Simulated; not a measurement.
# What DFT gives for ScSiAu

```xyz
6
Lattice="4.2727 0.0000 0.0000 -2.1364 3.7003 0.0000 0.0000 0.0000 6.9011" Properties=species:S:1:pos:R:3 pbc="T T T"
Sc    0.0000    0.0000    3.4505
Au    2.1366    1.2333    1.4893
Au    2.1362    1.2333    5.4118
Sc    0.0000    0.0000    0.0000
Si   -0.0002    2.4670    2.0496
Si    0.0002    2.4670    4.8515
```

Single point with PBE, no spin polarisation. Cutoff 420 eV, PAW datasets, 9×9×5 Γ-centred k mesh, fermi-dirac filling (width 0.1 eV).

**Formation energy.** -0.76 eV an atom against the elements' usual phases (free molecules for gases, crystals otherwise, with no correction for O₂ or N₂), so it is bound against them; other compounds may still compete. Relaxing would lower it.
**Forces.** Nearly at rest: the largest force is 0.049 eV/Å.
**Electronic structure.** It is a metal, with about 0.42 states/eV a cell as the mean within 0.25 eV of the Fermi level, mostly Sc d (64 %) and Si p (18 %).
**Charges.** Bader charges in e: Sc +1.49 to +1.60, Si -0.17, Au -1.38. In the mean Sc gives up most and Au takes most.

Origin: a database entry at a rescaled volume.

Run time, from a saved density: 73 s on 1 thread of Arm Neoverse V1 (shared host), peak memory 0.49 GiB. The time holds forces, stress, Bader, DOS, bands, ELF.
